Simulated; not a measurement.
How much do the gradients of CuP₂H₄O₄ depend on the method?

Cell: a measured structure from the Crystallography Open Database (COD), ions relaxed with PBE at fixed cell.

```cif
data_CuP2H4O4
_symmetry_space_group_name_H-M 'P2_1/c'
_symmetry_Int_Tables_number 14
_cell_length_a 7.2186
_cell_length_b 5.3462
_cell_length_c 6.2521
_cell_angle_alpha 90.000
_cell_angle_beta 98.835
_cell_angle_gamma 90.000
loop_
_atom_site_label
_atom_site_type_symbol
_atom_site_symmetry_multiplicity
_atom_site_Wyckoff_symbol
_atom_site_fract_x
_atom_site_fract_y
_atom_site_fract_z
Cu Cu 2 a 0.0000 0.0000 0.0000
H3 H 4 e 0.4327 0.4746 0.3020
H7 H 4 e 0.2959 0.5734 0.9659
P P 4 e 0.2628 0.4497 0.1563
O15 O 4 e 0.2373 0.1680 0.1130
O19 O 4 e 0.1041 0.5982 0.2361
```

One atom of each set is listed.

First run. The numbers come from a DFT calculation (PBE, plane waves and PAW, scalar-relativistic, 420 eV cutoff, Γ-centred 5×6×6 k-points, Fermi–Dirac smearing 0.05 eV).

```csv
site,V_zz (10²¹ V/m²),η
Cu,-9.88,0.16
H3,1.57,0.03
H7,1.61,0.02
P,-2.46,0.56
O15,8.99,0.68
O19,8.35,0.67
```

Second run. The same atoms and settings, except that the functional is r2SCAN and the cutoff is 500 eV.

Q: What does the second run give?

A: 

```
site    V_zz     η  change of V_zz
  Cu  -10.30  0.16           -0.42
  H3    1.54  0.03           -0.03
  H7    1.58  0.01           -0.03
   P   -2.26  0.51           +0.20
 O15    9.18  0.66           +0.19
 O19    8.56  0.62           +0.21
```

The largest change of V_zz is on Cu, from -9.88 to -10.30. In per cent, |V_zz| changes by +4 on Cu, -8 on P, +2 to +3 on O (all sites that start above 2).

The run finds no gap above 0.1 eV (a metal, or nearly one), so the gradients can move by 10 % or more with the k-mesh. Semilocal functionals can leave a metal where correlation in the d or f shell opens a gap in the real compound, and that would change the values at and beside Cu. The entry's hydrogen positions were far off; the other atoms hardly move on relaxation.
For the second run: The largest force is 0.6 eV/Å, so the atoms aren't at the calculated equilibrium and relaxing them would move these values.

Timing: of two timed runs behind this (inputs of 22 atoms), the shorter took 2.2 min of wall time and the longer 7.1 min, on 2 threads of Arm Neoverse V1. Launch command: `dft run input.yaml --threads 2 --pin off --max-ram 5120MiB --backend cpu --events-out ev --progress --plain --runs-dir out`. The hosts were shared with other jobs. The program was a development build.
